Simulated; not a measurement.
# BP with Cd replacing B: Gradients around a point defect

Defect: Cd replacing B, cell charge -1, 54 atoms; a supercell of BP (zinc blende type, F-43m) built from a COD entry, with the ions relaxed around the defect (PBE).

Space group F-43m (No. 216); a = 13.6140 Å.

```
site  Wyckoff  site symmetry       x       y       z
  Cd       4a           -43m  0.0000  0.0000  0.0000
  B2      48h            ..m  0.1691  0.9994  0.1691
  B5      16e            .3m  0.3334  0.8334  0.1666
  B9      16e            .3m  0.6665  0.6665  0.3335
 B15      24f           2.mm  0.5000  0.6666  0.5000
 P28      16e            .3m  0.0966  0.9034  0.0966
 P29      24g           2.mm  0.2500  0.9182  0.2500
 P33      48h            ..m  0.5832  0.7503  0.4168
 P41      16e            .3m  0.4166  0.5834  0.4166
 P54       4c           -43m  0.7500  0.2500  0.7500
```

One atom of each set is listed; the run and its k-mesh use a cell of 54 atoms with edges of 9.63, 9.63, 9.63 Å.

The numbers come from a DFT calculation (PBE, plane waves and PAW, scalar-relativistic, 420 eV cutoff, Γ-centred 3×3×3 k-points, Fermi–Dirac smearing 0.01 eV, cell charge -1).

C_Q = eQV_zz/h, which is 24.18 MHz for Q = 1 b and V_zz = 10²¹ V/m²; η = (V_xx − V_yy)/V_zz.

Moments used: Q(11B) = 40.59 mb. A dash for C_Q marks nuclei without such a moment.

Problem. What gradients do the nuclei at and around the defect feel?

Solution. The run is not spin-polarised.

```json
{"site": "Cd", "atoms alike": "1", "distance (Å)": "0.00", "to the next image (Å)": "9.63", "V_zz (10²¹ V/m²)": "0.00", "η": "–", "C_Q (MHz)": "–"}
{"site": "P28", "atoms alike": "4", "distance (Å)": "2.28", "to the next image (Å)": "7.88", "V_zz (10²¹ V/m²)": "-6.72", "η": "0.00", "C_Q (MHz)": "–"}
{"site": "B2", "atoms alike": "12", "distance (Å)": "3.25", "to the next image (Å)": "6.37", "V_zz (10²¹ V/m²)": "-0.39", "η": "0.46", "C_Q (MHz)": "-0.378"}
{"site": "P33", "atoms alike": "12", "distance (Å)": "3.76", "to the next image (Å)": "6.72", "V_zz (10²¹ V/m²)": "-0.20", "η": "0.97", "C_Q (MHz)": "–"}
{"site": "B15", "atoms alike": "6", "distance (Å)": "4.54", "to the next image (Å)": "7.18", "V_zz (10²¹ V/m²)": "-0.012", "η": "0.56", "C_Q (MHz)": "-0.012"}
{"site": "P29", "atoms alike": "6", "distance (Å)": "4.94", "to the next image (Å)": "4.94", "V_zz (10²¹ V/m²)": "1.65", "η": "0.71", "C_Q (MHz)": "–"}
{"site": "B9", "atoms alike": "4", "distance (Å)": "5.56", "to the next image (Å)": "5.56", "V_zz (10²¹ V/m²)": "0.032", "η": "0.00", "C_Q (MHz)": "0.031"}
{"site": "P54", "atoms alike": "1", "distance (Å)": "5.90", "to the next image (Å)": "5.90", "V_zz (10²¹ V/m²)": "0.00", "η": "–", "C_Q (MHz)": "–"}
```

The nearest sites are listed, then the nearest (where missing) and the farthest of each element: 8 of 10 sites, with |V_zz| up to 0.29 on the others.

In the pure host every site is cubic and has no gradient, so all of these come from the defect and its images; values under about 0.05 can also be noise of the relaxation.

The impurity has 4 P at 2.28 Å.

The defect repeats with the cell of 54 atoms, so it feels its images. P29, B9 and P54 lie about as near to a second image as to the first, so V_zz and η there (zeros too) aren't those beside a lone defect. The relaxation keeps the site symmetry -43m of the start, so the impurity can't leave its site; a start off the site could end lower. A uniform background compensates the cell's charge. Without spin–orbit coupling (the program notes it for Cd) the gradients can shift by some per cent, and by up to a factor of two as the program warns. With a gap of 0.5 eV on this mesh, small gradients can still move by 0.1 × 10²¹ V/m² or more as the k-mesh gets denser. The cell keeps the host's lattice, and with the defect in it the PBE pressure is 6 GPa (in a charged cell this depends on the convention for the mean potential). Where η is near 1 the sign of V_zz means little.

Time and hardware: the run behind this (54 atoms in its input) took 3.5 min on one thread of Arm Neoverse V2, with a peak memory of 1.3 GiB. The command was `dft run input.yaml --threads 1 --pin off --max-ram 3072MiB --backend cpu --events-out ev --progress --plain --runs-dir out`. The machine was shared with other jobs. The program was a development build.
